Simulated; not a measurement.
**SCF settings study, V$_{2}$O$_{3}$**

We look at V$_{2}$O$_{3}$: the coordinates of a database entry, unrelaxed (space group R-3c), with 10 atoms per cell. Forces or pressure are large there, so the entry is far from the computed equilibrium and may be faulty or of a sample under other conditions, or the chosen U doesn't suit it. Source: COD entry 9008083, which need not be the ambient phase.

```
V O
1.0
     2.47600    1.42952    4.66733
    -2.47600    1.42952    4.66733
     0.00000   -2.85904    4.66733
V O
4 6
Direct
  0.84630 0.84630 0.84630
  0.65370 0.65370 0.65370
  0.15370 0.15370 0.15370
  0.34630 0.34630 0.34630
  0.06500 0.43500 0.75000
  0.75000 0.06500 0.43500
  0.43500 0.75000 0.06500
  0.93500 0.56500 0.25000
  0.25000 0.93500 0.56500
  0.56500 0.25000 0.93500
```

Site labels below count the atoms in this order, from 1.

These are results of DFT, PBE+U, PAW, plane waves, scalar-relativistic, not measurements.

| Item | Value |
| --- | --- |
| Hubbard term (Dudarev form) | U − J = 6.5 eV on V d, on Löwdin-orthonormalised all-electron atomic orbitals |
| Plane-wave cutoff | 420 eV |
| k-point mesh | 4×4×4 (Γ-centred) |
| Occupations | Fermi–Dirac smearing, 0.02 eV |
| Spin | collinear, starting moments V1 2.00, V2 -2.00, V3 -2.00, V4 2.00 μB |

Site moments are integrals over atomic spheres and don't add up to the total.

The starting density is a sum of atomic densities. β is the mixing step of the charge; the magnetisation has a step of its own, which the program sets unless it is named.

A static U favours moments and orbital order; the result depends on U and need not be the measured state. Only one magnetic start was run, with no search, so the state need not be the lowest.

Command:
```sh
dft run input.yaml --threads 2 --pin off --max-ram 5120MiB --backend cpu --events-out ev --progress --plain --runs-dir out
```

Machine: 2 threads of Arm Neoverse V2, on a shared host.

Each row changes the named settings. The search for lower states is off throughout, and rows that name a mixer don't switch to direct minimisation unless they say so. “A, then B” is a new run with the settings A changed by B. Counts include iterations that the program adds to test a close or to solve more bands, and some failed runs stop two short of their limit.

| settings | iteration limit | outcome | wall time (s) | result against the default run |
| --- | --- | --- | --- | --- |
| default SCF settings | default | converged in 21 iterations | 17 | reference |
| tetrahedron occupations | 70 | converged in 21 iterations | 19 | free energy unchanged, zero-width estimate unchanged |
| Methfessel–Paxton smearing, width 0.3 eV | 70 | converged in 22 iterations | 18 | free energy unchanged, zero-width estimate unchanged |
| 1 band beyond the filled ones | 70 | converged in 21 iterations | 16 | the same free energy |
| Fermi–Dirac width 0.0005 eV, no switch to direct minimisation | 70 | converged in 22 iterations | 18 | free energy unchanged, zero-width estimate unchanged |
| Broyden, β 0.3, preconditioner Resta | 70 | converged in 26 iterations | 20 | the same free energy, Resta's filter was dropped, as the levels read as a metal's, so the mixing went unfiltered |
| linear mixing, β 0.2, Kerker | 70 | not converged after 70 iterations | 31 | slow |
| linear mixing, β 0.2, Kerker, then iteration limit raised to 200 | 200 | converged in 96 iterations | 42 | the same free energy |
| linear mixing, β 0.2, Kerker, then mixing history raised to 8 | 70 | converged in 27 iterations | 21 | the same free energy |
| linear mixing, β 0.2, Kerker, then β lowered to 0.05 | 70 | not converged after 70 iterations | 30 | slow |
| linear mixing, β 0.2, Kerker, then β raised to 0.5 | 70 | converged in 38 iterations | 21 | the same free energy |
| Fermi–Dirac smearing, width 0.5 eV | 70 | converged in 36 iterations | 30 | free energy shifted by +187 meV/atom, zero-width estimate shifted by +371 meV/atom, so these numbers say nothing of the material, forces change by up to 0.947 eV/Å, pressure 21.4 GPa against 20.8, moments V1 1.67, V2 -1.67, V3 -1.67, V4 1.67 μB against V1 1.53, V2 -1.53, V3 -1.53, V4 1.53 |
| Broyden, β 0.3, preconditioner LDOS | 70 | converged in 25 iterations | 17 | the same free energy |
| k-point mesh 2x2x2 | 70 | converged in 22 iterations | 4 | free energy shifted by +2.4 meV/atom, forces change by up to 0.012 eV/Å, pressure 20.9 GPa against 20.8 |
| cutoff 180 eV | 70 | converged in 20 iterations | 5.5 | free energy shifted by +11019 meV/atom, so these numbers say nothing of the material, forces change by up to 1.706 eV/Å, pressure 65.7 GPa against 20.8, moments V1 1.46, V2 -1.46, V3 -1.46, V4 1.46 μB against V1 1.53, V2 -1.53, V3 -1.53, V4 1.53 |

With the default settings (MSR1 mixing, preconditioner Kerker) the run converges, antiferromagnetic, site moments V1 1.53, V2 -1.53, V3 -1.53, V4 1.53 μB, total 0.00 μB per cell, a gap of 3.03 eV on the k-mesh. At the default threshold and band count the same state takes 21 iterations at best (“default SCF settings”) and 96 at worst (“linear mixing, β 0.2, Kerker, then iteration limit raised to 200”). 2 of 15 runs gave no result.
